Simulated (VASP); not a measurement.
# MgS3 (Pmm2) in VASP: reference runs

Reference runs on MgS3: the cell as given and a disturbed copy.

Program: VASP 6.6.1. These are calculated values, not measurements. Logs are shortened: lines on timing, memory, paths and dates and some standing lists are left out, and cuts for length are marked.

### 1 The crystal as given

It takes space group Pmm2 (No. 25, orthorhombic). The conventional cell has a = 4.231 Å, b = 4.830 Å, c = 3.664 Å, α = 90.00°, β = 90.00°, γ = 90.00°. S (site symmetry mm2) has 2 S at 2.44 Å and 2 Mg at 2.69 Å as nearest neighbours. S (site symmetry mm2) is surrounded by 2 S at 2.25 Å and 2 Mg at 2.56 Å. Around S (site symmetry mm2) lie 4 S at 2.25 to 2.44 Å. Around Mg (site symmetry mm2) lie 6 S at 2.56 to 2.91 Å.

The cell comes from a database or a generator and needn't be the stable form of this composition.

### 2 Single point, PBEsol

INCAR

```
PREC = Accurate
ENCUT = 520
EDIFF = 1E-7
ISMEAR = -1
SIGMA = 0.05
LREAL = F
LASPH = T
NELM = 100
ALGO = Normal
ISIF = 2
LWAVE = F
LCHARG = F
GGA = PS
NBANDS = 18
```

KPOINTS

```
regular mesh
0
Gamma
  6 6 7
```

POSCAR

```
MgS3
1.0
    4.2306340600      0.0000000000      0.0000000000
    0.0000000000      4.8304456300      0.0000000000
    0.0000000000      0.0000000000      3.6644349600
S Mg
3 1
Direct
    0.5000000000      0.5000000000      0.6547202200
    0.0000000000      0.0000000000      0.3452517700
    0.5000000000      0.0000000000      0.5568638200
    0.0000000000      0.5000000000      0.1098351900
```

Potentials or basis: VASP PAW PBE potentials, release 64 (S, Mg).

Command:

```bash
> cat potpaw_PBE.64/S/POTCAR potpaw_PBE.64/Mg/POTCAR > POTCAR
> mpirun -np 1 vasp_std > vasp.out
```

OUTCAR:

```text
PREC = Accurate
   ENCUT = 520
   EDIFF = 1E-7
   ISMEAR = -1
   LREAL = F
   LASPH = T
   NELM = 100
   ISIF = 2
   GGA = PS

 ion  position               nearest neighbor table
   1  0.500  0.500  0.655-   3 2.44   3 2.44   4 2.69   4 2.69   4 2.91   4 2.91
   2  0.000  0.000  0.345-   3 2.25   3 2.25   4 2.56   4 2.56
   3  0.500  0.000  0.557-   2 2.25   2 2.25   1 2.44   1 2.44
   4  0.000  0.500  0.110-   2 2.56   2 2.56   1 2.69   1 2.69   1 2.91   1 2.91

  LATTYP: Found a simple orthorhombic cell.
 ALAT       =     3.6644349600
 B/A-ratio  =     1.1545119797
 C/A-ratio  =     1.3181965795

  Lattice vectors:

 A1 = (   0.0000000000,   0.0000000000,   3.6644349600)
 A2 = (   4.2306340600,   0.0000000000,   0.0000000000)
 A3 = (   0.0000000000,   4.8304456300,   0.0000000000)

Analysis of symmetry for initial positions (statically):
=====================================================================
 Subroutine PRICEL returns:
 Original cell was already a primitive cell.

 Routine SETGRP: Setting up the symmetry group for a
 simple orthorhombic supercell.

 Subroutine GETGRP returns: Found  4 space group operations
 (whereof  4 operations were pure point group operations)
 out of a pool of  8 trial point group operations.

The static configuration has the point symmetry C_2v.

Analysis of symmetry for dynamics (positions and initial velocities):
=====================================================================
 Subroutine PRICEL returns:
 Original cell was already a primitive cell.

 Routine SETGRP: Setting up the symmetry group for a
 simple orthorhombic supercell.

 Subroutine GETGRP returns: Found  4 space group operations
 (whereof  4 operations were pure point group operations)
 out of a pool of  8 trial point group operations.

The dynamic configuration has the point symmetry C_2v.

 Subroutine INISYM returns: Found  4 space group operations
 (whereof  4 operations are pure point group operations),
 and found     1 'primitive' translations

----------------------------------------------------------------------------------------

                                     Primitive cell

  volume of cell :      74.8858

  direct lattice vectors                    reciprocal lattice vectors
     4.230634060  0.000000000  0.000000000     0.236371188  0.000000000  0.000000000
     0.000000000  4.830445630  0.000000000     0.000000000  0.207020237  0.000000000
     0.000000000  0.000000000  3.664434960     0.000000000  0.000000000  0.272893369

  length of vectors
     4.230634060  4.830445630  3.664434960     0.236371188  0.207020237  0.272893369

  position of ions in fractional coordinates (direct lattice)
     0.500000000  0.500000000  0.654720220
     0.000000000  0.000000000  0.345251770
     0.500000000  0.000000000  0.556863820
     0.000000000  0.500000000  0.109835190

  ion indices of the primitive-cell ions
   primitive index   ion index
                 1           1
                 2           2
                 3           3
                 4           4

----------------------------------------------------------------------------------------

 KPOINTS: regular mesh

Automatic generation of k-mesh.
 Grid dimensions read from file:
 generate k-points for:    6    6    7

 Generating k-lattice:

  Cartesian coordinates                     Fractional coordinates (reciprocal lattice)
     0.039395198  0.000000000  0.000000000     0.166666667  0.000000000  0.000000000
     0.000000000  0.034503373  0.000000000     0.000000000  0.166666667  0.000000000
     0.000000000  0.000000000  0.038984767     0.000000000  0.000000000  0.142857143

  Length of vectors
     0.039395198  0.034503373  0.038984767

  Shift w.r.t. Gamma in fractional coordinates (k-lattice)
     0.000000000  0.000000000  0.000000000

 Subroutine IBZKPT returns following result:
 ===========================================

 Found     64 irreducible k-points:

 Following reciprocal coordinates:
            Coordinates               Weight
  0.000000  0.000000  0.000000      1.000000
  0.166667  0.000000  0.000000      2.000000
  0.333333  0.000000  0.000000      2.000000
  0.500000  0.000000  0.000000      1.000000
  0.000000  0.166667  0.000000      2.000000
  0.166667  0.166667  0.000000      4.000000
[... 16 lines left out ...]
  0.333333  0.166667  0.142857      8.000000
  0.500000  0.166667  0.142857      4.000000
 [... further k-points ...]
   k-points           NKPTS =     64   k-points in BZ     NKDIM =     64   number of bands    NBANDS=     18
   number of dos      NEDOS =    301   number of ions     NIONS =      4
   total plane-waves  NPLWV =  32256
   dimension x,y,z NGX =    32 NGY =   36 NGZ =   28
   dimension x,y,z NGXF=    64 NGYF=   72 NGZF=   56
   ions per type =               3   1
   NGX,Y,Z   is equivalent  to a cutoff of  12.57, 12.39, 12.70 a.u.
   NGXF,Y,Z  is equivalent  to a cutoff of  25.15, 24.78, 25.41 a.u.
 SYSTEM =  unknown system
   PREC   = accura    normal or accurate (medium, high low for compatibility)
   ISTART =      0    job   : 0-new  1-cont  2-samecut
   ICHARG =      2    charge: 1-file 2-atom 10-const
   ISPIN  =      1    spin polarized calculation?
   LNONCOLLINEAR =      F non collinear calculations
   LSORBIT =      F    spin-orbit coupling
   LASPH  =      T    aspherical Exc in radial PAW
   ENCUT  =  520.0 eV  38.22 Ry    6.18 a.u.   7.87  8.98  6.81*2*pi/ulx,y,z
   NELM   =    100;   NELMIN=  2; NELMDL= -5     # of ELM steps
   EDIFF  = 0.1E-06   stopping-criterion for ELM
   LREAL  =      F    real-space projection
   EDIFFG = 0.1E-05   stopping-criterion for IOM
   NSW    =      0    number of steps for IOM
   IBRION =     -1    ionic relax: 0-MD 1-quasi-New 2-CG
   NFREE  =      0    steps in history (QN), initial steepest desc. (CG)
   ISIF   =      2    stress and relaxation
   ISYM   =      2    0-nonsym 1-usesym 2-fastsym
   POTIM  = 0.5000    time-step for ionic-motion
   TEBEG  =    0.0;   TEEND  =   0.0 temperature during run
   PSTRESS=    0.0 pullay stress
   NELECT =      20.0000    total number of electrons
   NUPDOWN=      -1.0000    fix difference up-down
   EMIN   =  10.00;   EMAX   =-10.00  energy-range for DOS
   EFERMI =   0.00;   METHOD = LEGACY
   ISMEAR =    -1;   SIGMA  =   0.05  broadening in eV -4-tet -1-fermi 0-gaus
   EFERMI_NEDOS =   21; number of points for ismear=-14 and -15
   IALGO  =     38    algorithm
   IMIX   =      4    mixing-type and parameters
     AMIX     =   0.40;   BMIX     =  1.00
     AMIX_MAG =   1.60;   BMIX_MAG =  1.00
  volume/ion in A,a.u.               =      18.72       126.34
  Fermi-wavevector in a.u.,A,eV,Ry     =   1.054269  1.992280 15.122658  1.111484
  Thomas-Fermi vector in A             =   2.189423
   LORBIT       =      0    0 simple, 1 ext, 2 COOP (PROOUT), +10 PAW based schemes
   GGA     = PS    functional components
   LHFCALC =     F    Hartree Fock is set to
   AEXX    =    0.0000 exact exchange contribution
   IVDW    =     0    specifies the selected vdW correction
   LEPSILON=     F    determine dielectric tensor
   LRPA    =     F    only Hartree local field effects (RPA)
 non-spin polarized calculation
  energy-cutoff  :      520.00
  volume of cell :       74.89
 maximum number of plane-waves:      2036
 NGX is ok and might be reduce to    32
   NGX = 15   NGY = 17   NGZ = 13

 number of electron      20.0000001 magnetization

 Free energy of the ion-electron system (eV)
  ---------------------------------------------------
  ext. energy  EPLUGINS =         0.00000000
  ---------------------------------------------------
  free energy    TOTEN  =       -16.96419212 eV

  energy without entropy =      -16.96419199  energy(sigma->0) =      -16.96419206

 E-fermi :   5.5669     XC(G=0):  -9.8616

 val. band max:        4.9275130764   @ k =   0.3333   0.0000   0.0000
 cond. band min:       6.2976110110   @ k =   0.0000   0.0000   0.0000
 fundamental gap:      1.3700979346
 Fermi energy:         5.5668577169

 k-point     1 :       0.0000    0.0000    0.0000
  band No.  band energies     occupation
      1     -11.0809      2.00000
      2      -7.2821      2.00000
      3      -4.4722      2.00000
      4      -2.1656      2.00000
      5      -2.0714      2.00000
      6       2.3709      2.00000
[... 10 lines left out ...]
     17      13.2183      0.00000
     18      13.9412      0.00000

 k-point     2 :       0.1667    0.0000    0.0000
  band No.  band energies     occupation
      1     -10.9003      2.00000
      2      -7.4276      2.00000
      3      -5.3117      2.00000
      4      -1.9469      2.00000
      5      -1.0371      2.00000
      6       2.0325      2.00000
[... 10 lines left out ...]
     17      13.2498      0.00000
     18      13.5111      0.00000

 k-point     3 :       0.3333    0.0000    0.0000
  band No.  band energies     occupation
      1     -10.3959      2.00000
      2      -8.0898      2.00000
      3      -5.9851      2.00000
      4      -1.6429      2.00000
      5       0.4445      2.00000
      6       1.2480      2.00000
[... 10 lines left out ...]
     17      13.0822      0.00000
     18      13.2641      0.00000

 k-point     4 :       0.5000    0.0000    0.0000
  band No.  band energies     occupation
      1      -9.9258      2.00000
      2      -8.7284      2.00000
      3      -6.0974      2.00000
      4      -1.4447      2.00000
      5       0.6101      2.00000
      6       1.1895      2.00000
[... 375 lines left out ...]
      4      -1.3910      2.00000
      5      -0.8667      2.00000
      6       1.3583      2.00000
[... 10 lines left out ...]
     17      12.3631      0.00000
     18      13.1831      0.00000

 k-point    23 :       0.3333    0.1667    0.1429
  band No.  band energies     occupation
      1     -10.2175      2.00000
      2      -8.0262      2.00000
      3      -6.3836      2.00000
      4      -0.9581      2.00000
      5       0.0258      2.00000
      6       0.7146      2.00000
[... 10 lines left out ...]
     17      12.0706      0.00000
     18      13.4428      0.00000

 k-point    24 :       0.5000    0.1667    0.1429
  band No.  band energies     occupation
      1      -9.7256      2.00000
      2      -8.6398      2.00000
      3      -6.5318      2.00000
      4      -0.7262      2.00000
      5      -0.0946      2.00000
      6       1.3511      2.00000
[... 10 lines left out ...]
     17      11.7730      0.00000
     18      13.4958      0.00000

 [... further k-points ...]
[... 5 lines left out ...]
  --------------------------------------------------------------------------------------
  -------------------------------------------------------------------------------------
  Total       -1.0978162     -0.9364502     -0.6351249      0.0000000      0.0000000      0.0000000
  in kB      -23.4877026    -20.0352871    -13.5884542      0.0000000      0.0000000      0.0000000
  external PRESSURE =     -19.0371480 kB  Pullay stress =       0.0000000 kB

 VOLUME and BASIS-vectors are now :
 -----------------------------------------------------------------------------
  energy-cutoff  :      520.00
  volume of cell :       74.89
      direct lattice vectors                 reciprocal lattice vectors
     4.230634060  0.000000000  0.000000000     0.236371188  0.000000000  0.000000000
     0.000000000  4.830445630  0.000000000     0.000000000  0.207020237  0.000000000
     0.000000000  0.000000000  3.664434960     0.000000000  0.000000000  0.272893369

 POSITION                                       TOTAL-FORCE (eV/Angst)
 -----------------------------------------------------------------------------------
      2.11532      2.41522      2.39918         0.000000      0.000000     -0.008856
      0.00000      0.00000      1.26515         0.000000      0.000000      0.042225
      2.11532      0.00000      2.04059         0.000000      0.000000      0.022786
      0.00000      2.41522      0.40248         0.000000      0.000000     -0.056155
 -----------------------------------------------------------------------------------
    total drift:                                0.000000      0.000000     -0.000479

  FREE ENERGIE OF THE ION-ELECTRON SYSTEM (eV)
  ---------------------------------------------------
  free  energy   TOTEN  =       -16.9641921206 eV

  energy  without entropy=      -16.9641919949  energy(sigma->0) =      -16.96419206
```

Run time: 22 s. Hardware: 1 thread of Intel Xeon 6975P-C (Granite Rapids), shared host; peak memory 0.22 GiB.

Results:

- Free energy: -16.9642 eV
- Pressure: -1.9 GPa
- Largest force: 0.056 eV/Å
- Band gap on the k mesh: none (metal or under the smearing width)

Forces in eV/Å, atoms in the order of the input:
```
S    0.000  0.000 -0.009
S    0.000  0.000  0.042
S    0.000  0.000  0.023
Mg   0.000  0.000 -0.056
```

Caveat: the PAW data sets were made with another functional, which shifts forces and pressure a little.

### 3 Single point, PBEsol (atoms moved at random, drawn with an rms of 0.05 Å)

INCAR is that of step 2.

KPOINTS is that of step 2.

POSCAR

```
MgS3
1.0
    4.2306340600      0.0000000000      0.0000000000
    0.0000000000      4.8304456300      0.0000000000
    0.0000000000      0.0000000000      3.6644349600
S Mg
3 1
Direct
    0.5030140000      0.5099590000      0.6378680000
   -0.0044550000      0.0117900000      0.3475790000
    0.4993880000      0.0005790000      0.5595130000
   -0.0063670000      0.4958460000      0.1103050000
```

Potentials or basis: VASP PAW PBE potentials, release 64 (S, Mg).

Command:

```bash
> cat potpaw_PBE.64/S/POTCAR potpaw_PBE.64/Mg/POTCAR > POTCAR
> mpirun -np 1 vasp_std > vasp.out
```

OUTCAR:

```text
PREC = Accurate
   ENCUT = 520
   EDIFF = 1E-7
   ISMEAR = -1
   LREAL = F
   LASPH = T
   NELM = 100
   ISIF = 2
   GGA = PS

 ion  position               nearest neighbor table
   1  0.503  0.510  0.638-   3 2.39   3 2.48   4 2.70   4 2.77   4 2.84   4 2.90
   2  0.996  0.012  0.348-   3 2.24   3 2.27   4 2.49   4 2.64
   3  0.499  0.001  0.560-   2 2.24   2 2.27   1 2.39   1 2.48
   4  0.994  0.496  0.110-   2 2.49   2 2.64   1 2.70   1 2.77   1 2.84   1 2.90

  LATTYP: Found a simple orthorhombic cell.
 ALAT       =     3.6644349600
[... 703 lines left out ...]
  Direction    XX          YY          ZZ          XY          YZ          ZX
  --------------------------------------------------------------------------------------
  -------------------------------------------------------------------------------------
  Total       -1.1430630     -0.6580523     -0.6962280     -0.0094428     -0.1246130      0.0066477
  in kB      -24.4557538    -14.0789851    -14.8957509     -0.2020280     -2.6660858      0.1422274
  external PRESSURE =     -17.8101632 kB  Pullay stress =       0.0000000 kB

 VOLUME and BASIS-vectors are now :
 -----------------------------------------------------------------------------
  energy-cutoff  :      520.00
  volume of cell :       74.89
      direct lattice vectors                 reciprocal lattice vectors
     4.230634060  0.000000000  0.000000000     0.236371188  0.000000000  0.000000000
     0.000000000  4.830445630  0.000000000     0.000000000  0.207020237  0.000000000
     0.000000000  0.000000000  3.664434960     0.000000000  0.000000000  0.272893369

 POSITION                                       TOTAL-FORCE (eV/Angst)
 -----------------------------------------------------------------------------------
      2.12807      2.46333      2.33743        -0.099261     -0.077883      0.216386
      4.21179      0.05695      1.27368         0.061334     -0.543885      0.025309
      2.11273      0.00280      2.05030         0.020135      0.277075     -0.131939
      4.20370      2.39516      0.40421         0.017791      0.344693     -0.109756
 -----------------------------------------------------------------------------------
    total drift:                                0.000016     -0.000170     -0.000369

  FREE ENERGIE OF THE ION-ELECTRON SYSTEM (eV)
  ---------------------------------------------------
  free  energy   TOTEN  =       -16.9350204326 eV

  energy  without entropy=      -16.9350200957  energy(sigma->0) =      -16.93502026
```

Wall time 40 s (1 thread of Intel Xeon 6975P-C (Granite Rapids), shared host); peak memory 0.28 GiB.

Results:

```yaml
Free_energy: -16.9350 eV
Pressure: -1.8 GPa
Largest_force: 0.548 eV/Å
Band_gap_on_the_k_mesh: none (metal or under the smearing width)
```

Forces in eV/Å, atoms in the order of the input:
```
S   -0.099 -0.078  0.216
S    0.061 -0.544  0.025
S    0.020  0.277 -0.132
Mg   0.018  0.345 -0.110
```

Caveat: the PAW data sets were made with another functional, which shifts forces and pressure a little.
